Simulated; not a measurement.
The system is MnAu2.

```xyz
3
Lattice="-1.6815 1.6815 4.2960 1.6815 -1.6815 4.2960 1.6815 1.6815 -4.2960" Properties=species:S:1:pos:R:3 pbc="T T T"
Au    0.0000    0.0000    5.5848
Au    0.0000    0.0000    3.0072
Mn    0.0000    0.0000    0.0000
```

Base run:

* Program: an electronic-structure code
* Functional: PBEsol
* Potentials or basis: built-in PAW
* Cutoff: 420 eV (not typed: the program's choice for these potentials)
* k mesh: 9 × 9 × 9
* Occupations: fermi-dirac, width 0.05 eV
* Spin: collinear spin, ferromagnetic start
* Starting moments: [0.0, 0.0, 6.0] μB
* Fixed moment: 6 μB

Its results: pressure 14.7 GPa; site moments Au +0.36; Mn +4.43 μB; largest force 1.987 eV/Å.

Problem. The run is repeated on the same cell with these changes: fixed moment from 6 μB to 1 μB; moments at the start from [0.0, 0.0, 6.0] to [0.0, 0.0, 1.0]. What comes out?

Solution. Pressure -6.8 GPa; site moments Au -0.05; Mn +1.17 μB; largest force 1.791 eV/Å.

Caveats: the total moment is fixed, so each spin has its own Fermi level; the PAW data sets come from PBE, with cores solved anew for the run's functional, which leaves a small shift of forces and pressure; forces of over 1 eV/Å show positions far from the minimum, so gaps and moduli don't describe the material at rest; the thresholds are loose for stress.

Of two timed runs behind this (PBEsol single point; inputs of 3 atoms), the shorter took 9.3 s of wall time and the longer 19 s, on 2 threads of Arm Neoverse V1. Launch command: `dft run input.yaml --threads 2 --pin off --max-ram 5632MiB --backend cpu --events-out ev --progress --plain --runs-dir out`. The hosts were shared, and the program was a development build.
